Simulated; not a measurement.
**CdCO3 (Otavite): further runs on the relaxed cell**

One table from this session's results is given with a row withheld; the runs are named, their logs left out.

Computed with an electronic-structure code (DFT PBE, scalar-relativistic, plane waves, PAW, unless a step's input says otherwise).

1 further run of the same task is left out (set aside as unsound or not needed).

### Starting point

It takes space group R-3c (No. 167, trigonal). The conventional cell has a = 4.999 Å, b = 4.999 Å, c = 16.629 Å, α = 90.00°, β = 90.00°, γ = 120.00°. Cd (site symmetry -3) is surrounded by 6 O at 2.33 Å. C (site symmetry 32) is surrounded by 3 O at 1.30 Å. O (site symmetry 2) is surrounded by 1 C at 1.30 Å.

As a file:

```
CELL_PARAMETERS angstrom
2.49949 1.44308 5.54299
-2.49949 1.44308 5.54299
0.00000 -2.88616 5.54299
ATOMIC_POSITIONS crystal
Cd 0.00000 0.00000 0.00000
Cd 0.50000 0.50000 0.50000
C 0.25000 0.25000 0.25000
C 0.75000 0.75000 0.75000
O 0.50918 0.99082 0.25000
O 0.25000 0.50918 0.99082
O 0.99082 0.25000 0.50918
O 0.49082 0.00918 0.75000
O 0.75000 0.49082 0.00918
O 0.00918 0.75000 0.49082
```

It is the result of an earlier relaxation at this level (volume 12.00 Å³/atom; gap on the mesh: 2.64 eV).

Set-up of the first run:

File input.yaml:

```yaml
crystal:
  lattice:
    - [2.4742391345, 1.4285026304, 5.4869975515]
    - [-2.4742391345, 1.4285026304, 5.4869975515]
    - [0.0, -2.8570052607, 5.4869975515]
  atoms:
    - { symbol: Cd, position: [0.0, 0.0, 0.0] }
    - { symbol: Cd, position: [0.5, 0.5, 0.5] }
    - { symbol: C, position: [0.25, 0.25, 0.25] }
    - { symbol: C, position: [0.75, 0.75, 0.75] }
    - { symbol: O, position: [0.5091796049, 0.9908203951, 0.25] }
    - { symbol: O, position: [0.25, 0.5091796049, 0.9908203951] }
    - { symbol: O, position: [0.9908203951, 0.25, 0.5091796049] }
    - { symbol: O, position: [0.4908203951, 0.0091796049, 0.75] }
    - { symbol: O, position: [0.75, 0.4908203951, 0.0091796049] }
    - { symbol: O, position: [0.0091796049, 0.75, 0.4908203951] }
basis:
  ecutwfc: 420
kpoints:
  mp_grid: { grid: [6, 6, 6] }
hamiltonian:
  xc: pbe
scf:
  occupations: { method: gaussian, width: 0.02 }
output:
  forces: true
  stress: true
  eigenvalues: true
relax:
  adjacent_minimum: "off"
  f_tol: 0.01
  max_steps: 30
  cell: { stress_tol: 0.1, fix: [volume] }
```

On the command line:

```sh
$ dft run input.yaml --threads 2 --pin off --max-ram 5120MiB --backend cpu --events-out ev --progress --plain --runs-dir out
```

Among the steps run: The cell scaled to 0.97 of its volume; Volume × 1.03; Point at V/V0 = 0.94; The cell scaled to 1.06 of its volume; Volume × 0.91; Volume × 1.10; Volume × 0.88.

One of the session's tables, all rows but one given; the rest of the session is left out.

It belongs to the step «Equation of state». 

| volume (Å³/atom) | energy above the lowest point (meV/atom) | pressure (GPa) | gap on the mesh (eV) |
| --- | --- | --- | --- |
| 10.556 | 57.2 | 14.11 | 3.30 |
| 10.916 | 30.5 | 9.83 | 3.15 |
| 11.276 | 12.8 | 6.06 | 2.99 |
| 11.636 | 3.0 | 2.81 | 2.82 |
| 11.996 | 0.0 | 0.01 | 2.64 |
| 12.356 | ? | ? | ? |
| 12.716 | 10.0 | -4.26 | 2.30 |
| 13.196 | 26.1 | -6.37 | 2.08 |

Estimate the missing values for volume (Å³/atom) = 12.356.

Worked estimate for «energy above the lowest point (meV/atom)». A straight line through the neighbours (11.996, 0.0) and (12.716, 10.0) gives 0.0 + (10.0 − 0.0) × (12.356 − 11.996) / (12.716 − 11.996) = 5.0; a parabola fitted to 4 rows on both sides gives 2.7.

**Answer.** energy above the lowest point (meV/atom): 2.6; pressure (GPa): -2.31; gap on the mesh (eV): 2.47. In «energy above the lowest point (meV/atom)» the line misses by +2.4 and the parabola by +0.1.

Wall time of the runs with 10 atoms in the input, where recorded: PBE fixed-volume relaxation (7 runs), 46 to 93 s each; PBE cell relaxation, 92 s. They ran on 2 threads of Intel Xeon at 2.7 GHz. This isn't a like-for-like benchmark. The hosts were shared with other jobs. The program was a development build.
